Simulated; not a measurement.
A 4-atom cell of NaHF2 started from a crystallographic database with hydrogen sites as listed at its r2SCAN+rVV10 geometry, run in a plane-wave code at 3 levels of theory. (Simulation; spin polarisation is off.)

The LDA input:
```yaml
crystal:
  lattice:
    - [1.6977160746, 0.9801768327, 4.5692389264]
    - [-1.6977160746, 0.9801768327, 4.5692389264]
    - [0.0, -1.9603536654, 4.5692389264]
  atoms:
    - { symbol: Na, position: [0.0, 0.0, 0.0] }
    - { symbol: H, position: [0.5, 0.5, 0.5] }
    - { symbol: F, position: [0.4172389337, 0.4172389337, 0.4172389337] }
    - { symbol: F, position: [0.5827610663, 0.5827610663, 0.5827610663] }
kpoints:
  mp_grid: { grid: [8, 8, 8] }
  band_path:
    path:
      - [0.0, 0.0, 0.0]
      - [0.5, 0.5, 0.5]
      - [0.8026551335, 0.1973448665, 0.5]
      - [0.5, -0.1973448665, 0.1973448665]
      - [0.5, 0.0, 0.0]
      - [0.3486724332, -0.3486724332, 0.0]
      - [0.6513275668, 0.0, 0.3486724332]
      - [0.5, 0.0, 0.5]
    npoints: 1
hamiltonian:
  xc: lda
scf:
  occupations: { method: fixed }
  n_extra_bands: 5
output:
  forces: true
  stress: true
  eigenvalues: true
  write_density: true
  write_potential: true
  elf: true
  volumetric_format: npy
```

Main results, then, where recorded, the levels near the gap in eV from the Fermi energy (columns number the bands from 0), one row a point of the path (Γ, T, H₂, H₀, L, S₀, S₂, F):
```
Crystal: 4 atoms, lattice volume = 45.621 Å³
Symmetry: 12 space group operations
Space group: R-3m (ITA 166)
```
```
Basis set: ecut = 420 eV, 897 PW (Γ), FFT grids on a1−a2, a2, −a2+a3
k-points: 65 of 512
SCF converged after 6 iterations
Free energy (F): -3073.293006 eV
Fermi energy:    -1.794427 eV
--- Forces (eV/Å), atoms counted from 1 ---
  atom   1  Na      0.00000      0.00000      0.00000
  atom   2  H       0.00000      0.00000      0.00000
  atom   3  F       0.00000      0.00000    -0.20897
  atom   4  F       0.00000      0.00000      0.20897
--- Stress (GPa, compression-positive) ---
       -1.492617       0.000000       0.000000
        0.000000      -1.492617       0.000000
        0.000000       0.000000      -0.806000
  P = ⅓ Tr σ = -1.2637 GPa (-12.637 kbar)
```
```tsv
band_9	band_10	band_11	band_12	band_13	band_14
-0.249	-0.249	-0.196	6.768	13.071	14.231
-0.735	0.000	0.000	8.467	9.754	16.370
-0.945	-0.366	-0.360	12.288	12.596	13.585
-0.945	-0.366	-0.360	12.288	12.596	13.585
-0.599	-0.404	-0.347	11.042	11.753	15.133
-0.695	-0.616	-0.273	12.397	12.426	13.423
-0.695	-0.616	-0.273	12.397	12.426	13.423
-0.878	-0.593	-0.144	11.889	12.128	13.562
```

LDA gives an indirect gap of 6.77 eV, from T to Γ; the least direct gap is 6.96 eV at Γ.

Problem. In the first input these blocks are replaced (the band path and keys that only write files left aside):
```yaml
hamiltonian:
  xc: r2scan
```
What comes out?

Solution.
```
Basis set: ecut = 500 eV, 1163 PW (Γ), FFT grids on a1−a3, a2−a3, a3
k-points: 65 of 512
SCF converged after 6 iterations
Free energy (F): -3127.819005 eV
Fermi energy:    -2.068967 eV
--- Forces (eV/Å), atoms counted from 1 ---
  atom   1  Na      0.00000      0.00000      0.00000
  atom   2  H       0.00000      0.00000      0.00000
  atom   3  F       0.00000      0.00000      0.02631
  atom   4  F       0.00000      0.00000    -0.02631
--- Stress (GPa, compression-positive) ---
        0.676247       0.000000       0.000000
        0.000000       0.676247       0.000000
        0.000000       0.000000       0.468075
  P = ⅓ Tr σ = 0.6069 GPa (6.069 kbar)
```
```tsv
band_9	band_10	band_11	band_12	band_13	band_14
-0.240	-0.240	-0.092	7.881	14.418	15.609
-0.725	0.000	0.000	9.530	11.081	17.643
-0.859	-0.343	-0.292	13.421	13.784	14.877
-0.859	-0.343	-0.292	13.421	13.784	14.877
-0.570	-0.332	-0.295	12.237	12.883	16.697
-0.656	-0.536	-0.228	13.546	13.606	14.749
-0.656	-0.536	-0.228	13.546	13.606	14.749
-0.860	-0.482	-0.138	13.003	13.376	14.928
```
With r2SCAN the valence top lies at T and the conduction bottom at Γ, 7.88 eV higher; the smallest vertical gap, at Γ, is 7.97 eV. With the atoms held, the mean pressure is +0.61 GPa (compression positive).

Problem. In the first input these blocks are replaced (the band path and keys that only write files left aside):
```yaml
crystal:
  host: atoms
kpoints:
  mp_grid: { grid: [6, 6, 6] }
hamiltonian:
  xc:
    exchange: pbe
    correlation: pbe
    exx: { coeff: inverse_dielectric }
```
What comes out?

Solution.
```
ε∞ on k-mesh 4×4×4 of a primitive cell: xx 1.6760, yy 1.6760, zz 1.8789; 3/Tr ε∞, of that cell with its empty space = 0.573513772393394
Basis set: ecut = 420 eV, 897 PW (Γ), FFT grids on a1−a3, a2−a3, a3
k-points: 32 of 216
hybrid outer 1: dexx = +7.993e-2 eV, tail = 3.98e-4 eV
hybrid outer 2: dexx = +1.464e-5 eV, tail = 1.00e-6 eV, Δε = 1.33e-2 eV, ΔF = 1.50e-2 eV/Å
hybrid outer 3: dexx = +4.765e-8 eV, tail = 2.54e-8 eV, Δε = 4.59e-4 eV, ΔF = 1.74e-3 eV/Å
hybrid SCF converged: 3 outer / 15 inner (+2 warm-up)
Free energy (F): -3123.083282 eV
Fermi energy:    -6.218671 eV
--- Forces (eV/Å), atoms counted from 1 ---
  atom   1  Na      0.00000      0.00000      0.00000
  atom   2  H       0.00000      0.00000      0.00000
  atom   3  F       0.00000      0.00000      0.65719
  atom   4  F       0.00000      0.00000    -0.65719
--- Stress (GPa, compression-positive) ---
        0.528449       0.000000       0.000000
        0.000000       0.528449       0.000000
        0.000000       0.000000      -5.000570
  P = ⅓ Tr σ = -1.3146 GPa (-13.146 kbar)
```
```tsv
band_9	band_10	band_11	band_12	band_13	band_14
-0.568	-0.568	0.000	13.817	20.394	21.787
-1.032	-0.302	-0.302	15.484	17.118	24.331
-1.133	-0.672	-0.321	19.410	19.773	21.211
-1.133	-0.672	-0.321	19.410	19.773	21.211
-0.910	-0.670	-0.241	18.302	18.909	22.735
-1.001	-0.766	-0.299	19.544	19.603	21.043
-1.001	-0.766	-0.299	19.544	19.603	21.043
-1.212	-0.459	-0.456	19.021	19.411	21.048
```
With DDH-PBE0 the gap is 13.82 eV and direct, at Γ. With the atoms held, the mean pressure is -1.3 GPa (compression positive). The stress of a hybrid is loosely converged here.

The hybrids run on coarser meshes, which limits their stresses and small splittings of levels.

Totals of different functionals can't be compared.

Time and hardware: 7 timed runs behind this (inputs of 4 atoms) took 3.4 s to 2.7 min of wall time each (median 12 s), on 2 threads (processor not recorded). Among them: LDA single point, 3.4 s; PBE band structure, 4.1 s; r2SCAN single point, 8 s; r2SCAN+rVV10 relaxation, 68 s. Launch command: `dft run input.yaml --threads 2 --pin off --max-ram 2211MiB --backend cpu --events-out ev --progress --plain --runs-dir out`. The times give a sense of scale, and aren't a controlled comparison. The program was a development build.
